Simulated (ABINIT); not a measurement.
A calculation with ABINIT 10.8.3 (patched build) of Sn2Ir (native input, structure from a POSCAR):

The input run.abi:

```
pp_dirpath "./"
pseudos "Ir.GGA_PBE-JTH.xml, Sn.GGA_PBE-JTH.xml"

structure "poscar:POSCAR"
natom 3

ecut 22.0
pawecutdg 44.0

kptopt 1
ngkpt 7 7 7
nshiftk 1
shiftk 0.0 0.0 0.0

ixc 11

nband 26
occopt 3
tsmear 0.05 eV

nstep 100
tolvrs 1.0e-9

iomode 3
prtwf 0
prteig 0
prtebands 0
enunit 2
prtden 1
prtvha 1
prtvclmb 1
prtpot 1
```

The input POSCAR:

```
Sn2Ir
1.0
    0.0000000000      3.1690000000      3.1690000000
    3.1690000000      0.0000000000      3.1690000000
    3.1690000000      3.1690000000      0.0000000000
Ir Sn
1 2
Direct
    0.0000000000      0.0000000000      0.0000000000  Ir
    0.7500000000      0.7500000000      0.7500000000  Sn
    0.2500000000      0.2500000000      0.2500000000  Sn
```

Potentials or basis: JTH PAW PBE v2.0.

The run is started by

```bash
$ abinit run.abi > log 2>&1
```

Question: Write the same calculation in another form: ASE script, structure from a POSCAR.

Answer: As run:

File run.py:

```python
import json, os
import numpy as np
from ase.units import GPa
from ase.calculators.abinit import Abinit, AbinitProfile
from ase.io import read

atoms = read('POSCAR')

profile = AbinitProfile(command='abinit', pp_paths=[os.path.abspath('pseudos')])
params = dict(
    pps='pawxml', xc='PBE',
    ecut=598.6505,
    pawecutdg=1197.301,
    kptopt=1,
    ngkpt=[7, 7, 7],
    nshiftk=1,
    shiftk=[0.0, 0.0, 0.0],
    ixc=11,
    nband=26,
    occopt=3,
    tsmear=0.05,
    nstep=100,
    tolvrs=1e-09,
    prtwf=0,
    prtden=0,
)

atoms.calc = Abinit(profile=profile, directory='run', **params)
energy = atoms.get_potential_energy()
forces = atoms.get_forces()
stress = atoms.get_stress()
print(f'energy {energy:.6f} eV')
print('forces (eV/A)')
print(np.round(forces, 5))
print('stress (GPa, Voigt, tension positive)', np.round(stress / GPa, 4))
json.dump(dict(energy=energy, forces=forces.tolist(), stress=stress.tolist(), cell=atoms.cell.tolist(), frac=atoms.get_scaled_positions(wrap=False).tolist()), open('results.json', 'w'))
```

Contents of POSCAR:

```
Sn2Ir
1.0
    0.0000000000      3.1690000000      3.1690000000
    3.1690000000      0.0000000000      3.1690000000
    3.1690000000      3.1690000000      0.0000000000
Ir Sn
1 2
Direct
    0.0000000000      0.0000000000      0.0000000000
    0.7500000000      0.7500000000      0.7500000000
    0.2500000000      0.2500000000      0.2500000000
```

Potentials or basis: JTH PAW PBE v2.0.

Run with:

```console
$ python run.py
```

Both were run:

|  | native input, structure from a POSCAR | ASE script, structure from a POSCAR |
| --- | --- | --- |
| Pressure | 5.3 GPa | 5.3 GPa |
| Band gap on the k mesh | none (metal or under the smearing width) | none (metal or under the smearing width) |
| Valence electrons inside the program's atomic spheres | Ir 13.64; Sn 12.00 | Ir 13.64; Sn 12.00 |

Keys that steer only the numerical path or the files written may differ.

Time and hardware: two timed runs behind this (PBE single point; inputs of 3 atoms) needed 74 s of wall time each, on one thread of Arm Neoverse V1. The hosts were shared with other jobs.
